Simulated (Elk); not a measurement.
Hf (Im-3m): ground state

Level of theory: PBEsol, all-electron APW+lo in Elk 11.2.3 with local patches, scalar-relativistic.

The structure is one entry of a database and needn't be the stable phase.

The species files are Elk's own with the sphere radii set to Hf 2.73 bohr.

Command:

```sh
OMP_NUM_THREADS=1 elk
```

Input file:

```
tasks
  0

xctype
  22

rgkmax
  5.5

gmaxvr
  14.0

lmaxapw
  9

lmaxo
  7

lmaxi
  2

nrmtscf
  1.5

lradstp
  4

nempty
  5

epspot
  1e-06

epsengy
  0.0001

maxscl
  150

swidth
  0.001

sppath
  './'

avec
  -3.41095565495 3.41095565495 3.41095565495
  3.41095565495 -3.41095565495 3.41095565495
  3.41095565495 3.41095565495 -3.41095565495

atoms
  1
  'Hf.in'
  1
  0.000000000000 0.000000000000 0.000000000000   0.000 0.000 0.000

ngridk
  10 10 10
```

Output (shortened where marked):

```
| Elk code version 11.2.3 |

All units are atomic (Hartree, Bohr, etc.)

| Ground-state run starting from atomic densities |

Lattice vectors :
  -3.410955655       3.410955655       3.410955655
   3.410955655      -3.410955655       3.410955655
   3.410955655       3.410955655      -3.410955655

Reciprocal lattice vectors :
 -0.1215812796E-16  0.9210300489      0.9210300489
  0.9210300489     -0.1215812796E-16  0.9210300489
  0.9210300489      0.9210300489     -0.1215812796E-16

Unit cell volume      :    158.7406708
Brillouin zone volume :    1.562612859

Muffin-tin inner radius fraction :   0.1000000000E-01

Nuclei treated as point charges

Species : 1 (Hf)
 parameters loaded from : Hf.in
 name : hafnium
 nuclear charge    :   -72.00000000
 electronic charge :    72.00000000
 atomic mass :    325367.3659
 muffin-tin radius :    2.730000000
 number of radial points in muffin-tin :   1049
 inner part over the whole radius :   0.9611220979E-02
 number on inner part of muffin-tin    :    757
 approximate nuclear radius :   0.1000320365E-03
 number of mesh points to nuclear radius :    407
 atomic positions (lattice), magnetic fields (Cartesian) :
  1 :   0.00000000  0.00000000  0.00000000    0.00000000  0.00000000  0.00000000

Total number of atoms per unit cell :    1
Total muffin-tin volume :    85.22687223
 ratio of muffin-tin to unit cell volume :   0.5368937387

Spin treatment :
 spin-unpolarised

Number of Bravais lattice symmetries :   48
Number of crystal symmetries         :   48
Crystal has inversion symmetry
Real symmetric eigensolver will be used

k-point grid :     10    10    10
k-point offset :    0.000000000       0.000000000       0.000000000
k-point set is reduced with full crystal symmetry group
Total number of k-points :       47

Muffin-tin radius times maximum |G+k| :    5.500000000
 using average radius
Maximum |G+k| for APW functions       :    2.014652015
Maximum (1/2)|G+k|²                   :    2.029411370
Maximum |G| for potential and density :    14.00000000
Constant for pseudocharge density :   10
 order of it for each species :   17
 order of it for pair densities of each species (exact exchange by exxq0 0: 18) :    5
Radial integration step length :    4

G-vector grid sizes :     27    27    27
Number of G-vectors :     7395

Maximum angular momentum used for
 APW functions            :    9
 outer part of muffin-tin :    7
 inner part of muffin-tin :    2

Total nuclear charge    :   -72.00000000
Total core charge       :    46.00000000
Total valence charge    :    26.00000000
Total excess charge     :    0.000000000
Total electronic charge :    72.00000000

Effective Wigner radius, rₛ :   0.8074005393

Number of empty states         :      5
Total number of valence states :     19
Total number of core states    :     46

Third-order local-orbitals added for an l without core states : T
Total number of local-orbitals :     34

Exchange-correlation functional :     22     0     0
 PBEsol, Phys. Rev. Lett. 100, 136406 (2008)
 gradient requirement :    1
 generalised gradient approximation (GGA)

Smearing type :    3
 Fermi-Dirac
Smearing width :   0.1000000000E-02
Effective electronic temperature (K) :    315.7750248

Mixing type :    3
 Broyden mixing, J. Phys. A: Math. Gen. 17, L317 (1984)

Kohn-Sham potential initialised from atomic data

| Self-consistent loop started |

| Loop number : 1 |

Energies :
 Fermi                       :     0.19537263125556
 sum of occupied eigenvalues :     -9235.6319091029
 electron kinetic            :      16879.796815794
 core electron kinetic       :      16342.507942139
 Coulomb                     :     -31668.030906642
 Coulomb potential           :     -25716.421809758
 nuclear-nuclear             :     -1382.7346432184
 electron-nuclear            :     -34883.693681735
 Hartree                     :      4598.3974183122
 Madelung                    :     -18809.820001763
 xc potential                :     -399.00691513929
 exchange                    :     -300.31417131716
 correlation                 :     -4.8494601873804
 electron entropic           :    -0.22592722603622E-03
 total energy                :     -15093.397948279

Density of states at Fermi energy :    73.06935808
 (states/Hartree/unit cell)

Estimated indirect band gap :   0.4514862590E-03
 from k-point 35 to k-point 12
Estimated direct band gap   :   0.6415092575E-02
 at k-point 9

Charges :
 core                        :    46.00000000
 valence                     :    26.00000000
 interstitial                :    1.989097873
 muffin-tins (core leakage)
  species : 1 (Hf)
   atom 1                    :    70.01090213     ( -0.4774458091E-06)
 total in muffin-tins        :    70.01090213
 total calculated charge     :    72.00011754
 total charge                :    72.00000000
 error                       :   0.1175404584E-03

[... loops left out ...]

| Loop number : 14 |

Energies :
 Fermi                       :     0.27922949301332
 sum of occupied eigenvalues :     -9232.8950326200
 electron kinetic            :      16882.465373697
 core electron kinetic       :      16342.557260192
 Coulomb                     :     -31670.376977249
 Coulomb potential           :     -25713.293892753
 nuclear-nuclear             :     -1382.7346432184
 electron-nuclear            :     -34891.663879500
 Hartree                     :      4604.0215454691
 Madelung                    :     -18813.730030873
 xc potential                :     -402.06651356426
 exchange                    :     -300.46095269409
 correlation                 :     -4.8511342678348
 electron entropic           :    -0.19034422558843E-03
 total energy                :     -15093.223880858

Density of states at Fermi energy :    60.26564914
 (states/Hartree/unit cell)

Estimated indirect band gap :   0.4156747371E-04
 from k-point 35 to k-point 13
Estimated direct band gap   :   0.8840115678E-02
 at k-point 9

Charges :
 core                        :    46.00000000
 valence                     :    26.00000000
 interstitial                :    1.900957907
 muffin-tins (core leakage)
  species : 1 (Hf)
   atom 1                    :    70.09904209     ( -0.5039525703E-06)
 total in muffin-tins        :    70.09904209
 total calculated charge     :    72.00014213
 total charge                :    72.00000000
 error                       :   0.1421263342E-03

| Self-consistent loop stopped |

Warning : degenerate sets left as the solver has them : 1

Wrote STATE.OUT
```

The calculation finished and met its thresholds.

Limits of these numbers: basis or tolerance not converged; no spin-orbit coupling on heavy atoms; settings unsound, results are not properties of the crystal.

Cost: 5.6 s on 1 thread of Arm Neoverse V2, with other jobs on the host, peak memory 0.05 GiB.
